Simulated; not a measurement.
**LaSe under changes of volume**

One of the cells (27.818 Å³/atom); the others are scaled copies at fixed shape and fractional positions:

```
La Se
1.0
     0.00000    3.03000    3.03000
     3.03000    0.00000    3.03000
     3.03000    3.03000    0.00000
La Se
1 1
Direct
  0.00000 0.00000 0.00000
  0.50000 0.50000 0.50000
```

```yaml
Program: an electronic-structure code
Functional: PBE
Dispersion: D3(BJ)
Potentials_or_basis: all-electron LAPW, scalar-relativistic
Cutoff: 173 eV (chosen from the basis error)
Basis_error_allowed: 0.001 eV/atom
k_mesh: 8 × 8 × 8
Occupations: fermi-dirac, width 0.025 eV
Spin: collinear spin, random start
Starting_moments: "[1.0, 0.0] μB"
Fixed_moment: 1 μB
```

```tsv
volume (Å³/atom)	energy over the lowest point (meV/atom)	pressure (GPa)
26.149	36.26	6.2
26.705	18.25	4.2
27.262	?	?
27.818	0.75	0.9
28.374	0.00	-0.5
28.931	3.84	-1.7
29.487	11.77	-2.8
```

Question: What does the run at 27.262 Å³/atom give?

Answer: Energy over the lowest point 6.64 meV/atom; pressure 2.5 GPa.

Worked out: A Birch-Murnaghan fit of order 3 (a polynomial in V^(-2/3)) to the other rows has its minimum at 28.18 Å³/atom with B0 = V·E''(V) = 69 GPa and B' = 4.6. It gives 6.62 meV/atom at 27.262 Å³/atom, against the run's 6.64, and -dE/dV = 2.5 GPa, against 2.5.

Energies are extrapolated to zero smearing.

Caveats: the total moment is fixed, so each spin has its own Fermi level.

Run times: 7 timed runs behind this (PBE+D3(BJ) single point; inputs of 2 atoms) took 12 s of wall time each, on 2 threads of Arm Neoverse V1. Launch command: `dft run input.yaml --threads 2 --pin off --max-ram 5120MiB --backend cpu --events-out ev --progress --plain --runs-dir out`. The hosts were shared, so the times are rough. The program was a development build.
